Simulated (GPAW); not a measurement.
Runs of GPAW 26.7.0 on ZrC. The structure is cubic, space group Fm-3m (No. 225). The conventional cell has a = 4.730 Å, b = 4.730 Å, c = 4.730 Å, α = 90.00°, β = 90.00°, γ = 90.00°. Zr (site symmetry m-3m) is surrounded by 6 C at 2.37 Å. C (site symmetry m-3m) has 6 Zr at 2.37 Å as nearest neighbours. 

```csv
task,level,potentials or basis,spin,cell,k mesh,band path,band points,spin axis theta (degrees),spin axis phi (degrees),soc after scf,gap on the mesh (eV),pressure (GPa)
band structure,PBE,"GPAW PAW data sets (gpaw-data 1.2.1), pw",off,as given,10 × 10 × 10,"GXWKGLUWLK,UX",100,-,-,-,-,(a)
band structure,RPBE,"the program's PAW data sets (release 1.2.1) made for this functional, pw",off,as given,10 × 10 × 10,"GXWKGLUWLK,UX",100,-,-,-,-,-0.3
single point,TB-mBJ,"GPAW PAW data sets for LDA (gpaw-data 1.2.1), pw",off,as given,8 × 8 × 8,-,-,-,-,-,none,-
band structure,PBEsol,"PAW data sets generated in the run's folder for this functional, pw","SOC, no magnetisation",as given,7 × 7 × 7,"GXWKGLUWLK,UX",60,90,0,second variation,-,-9.3
relaxation of cell and atoms,PBE,"GPAW PAW data sets (gpaw-data 1.2.1), pw",off,relaxed to 20 GPa,10 × 10 × 10,-,-,-,-,-,none,19.4
```

Alike in all rows: cutoff (eV) 800; smearing fermi-dirac 0.05 eV.

Q: Fill in the values left out.

A: (a) -3.8.

Caveats: a model potential gives levels but no total energy (some runs); the PAW data sets were made with another functional, which shifts forces and pressure a little (some runs); spin-orbit coupling was added after a scalar SCF, so levels and gaps hold it while energy, forces, pressure and moments don't (some runs); this program's spin-orbit splittings come out too wide for heavy elements (some runs); the real-space grid changes only in steps as the cell moves (some runs).

A k mesh can miss the band edges, and rows without SOC leave out spin-orbit coupling on Zr.

A gap of «none» marks a metal or a gap under the smearing width.

Wall times with 2 atoms in the input: PBEsol band structure, 25 s; RPBE band structure, 37 s; PBE band structure, 40 s; PBE cell relaxation, 2.7 min; TB-mBJ single point, 3.6 min. They ran on one thread of AMD EPYC 7R13 (Zen 3) or Arm Neoverse V1. The times give a sense of scale, and aren't a controlled comparison. The hosts were shared with other jobs.
